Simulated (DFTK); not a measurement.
Ac under changes of volume

One of the cells (38.201 Å³/atom); the others are scaled copies at fixed shape and fractional positions:

```
Ac
1.0
     0.00000    2.67309    2.67309
     2.67309    0.00000    2.67309
     2.67309    2.67309    0.00000
Ac
1
Direct
  0.00000 0.00000 0.00000
```

```yaml
Program: DFTK 0.8.2
Functional: PBE
Potentials_or_basis: in-house norm-conserving set (PBE, scalar relativistic)
Cutoff: 844 eV
k_mesh: 9 × 9 × 9
Occupations: fermi-dirac, width 0.05 eV
Spin: no spin polarisation
```

```tsv
volume (Å³/atom)	energy over the lowest point (meV/atom)	pressure (GPa)
35.953	137.34	8.0
36.702	101.92	7.1
37.451	70.88	6.3
38.201	?	?
38.950	20.37	4.8
39.699	0.00	4.1
```

Q: What does the run at 38.201 Å³/atom give?

A: Energy over the lowest point 43.86 meV/atom; pressure 5.5 GPa.

Worked out: A Birch-Murnaghan fit of order 3 (a polynomial in V^(-2/3)) to the other rows has no minimum within the range. It gives 43.85 meV/atom at 38.201 Å³/atom, against the run's 43.86, and -dE/dV = 5.4 GPa, against 5.5.

Energies are extrapolated to zero smearing.

Timing: 6 timed runs behind this (PBE single point) needed 36 to 38 s of wall time each (median 37 s), on one thread of Intel Xeon Platinum 8581C (Emerald Rapids). Launch command: `julia --threads=1 run.jl`. The hosts were shared with other jobs.
